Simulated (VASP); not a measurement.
Wanted: the native input for a VASP 6.6.1 run.

| Item | Value |
| --- | --- |
| Task | band structure |
| Functional | LDA |
| Potentials or basis | VASP PAW LDA potentials, release 64 (Te, Pd) |
| Cutoff | 520 eV |
| k mesh | 12 × 12 × 7 |
| Occupations | methfessel-paxton, width 0.1 eV |
| Spin | no spin polarisation |
| Further INCAR settings | ALGO = Fast; EDIFF = 1e-06 |

The structure of TePd lies in POSCAR:

```
TePd                                    
1.0
    4.1588737265      0.0000000000      0.0000000000
   -2.0794368633      3.6016902984      0.0000000000
    0.0000000000      0.0000000000      5.6116686931
  Te              Pd            
     2     2
Direct
     0.3333333332999970    0.6666666667000030    0.2500000000000000
     0.6666666667000030    0.3333333332999970    0.7500000000000000
     0.0000000000000000    0.0000000000000000    0.0000000000000000
     0.0000000000000000    0.0000000000000000    0.5000000000000000
```

The input as run:

INCAR

```
SYSTEM = TePd
ALGO = Fast
EDIFF = 1E-6
ENCUT = 520
ISIF = 2
ISMEAR = 1
LASPH = .TRUE.
LCHARG = .FALSE.
LMAXMIX = 4
LREAL = .FALSE.
LWAVE = .FALSE.
NELM = 80
PREC = Accurate
SIGMA = 0.1
```

KPOINTS

```
k-points
0
G
  12 12 7
  0 0 0
```

KPOINTS_OPT

```
explicit points
168
Reciprocal
 0.0000000000  0.0000000000  0.0000000000 1
 0.0555555556  0.0000000000  0.0000000000 1
 0.1111111111  0.0000000000  0.0000000000 1
 0.1666666667  0.0000000000  0.0000000000 1
 0.2222222222  0.0000000000  0.0000000000 1
 0.2777777778  0.0000000000  0.0000000000 1
[... 160 lines left out ...]
 0.5000000000  0.0000000000  0.0315948800 1
 0.5000000000  0.0000000000 -0.0315948800 1
```

Potentials or basis: VASP PAW LDA potentials, release 64 (Te, Pd).

Run with:

```sh
$ cat potpaw_LDA.64/Te/POTCAR potpaw_LDA.64/Pd/POTCAR > POTCAR
$ mpirun -np 1 vasp_std > vasp.out
```

Results of the run:

- Pressure: -2.5 GPa
- Band gap along the path: none (metal or under the smearing width)

Caveat: spin-orbit coupling is left out, which moves the levels of the heavy elements.

Run time: 3.5 min on 1 thread of Intel(R) Xeon(R) Platinum 8488C (Sapphire Rapids) (shared host), peak memory 0.31 GiB.
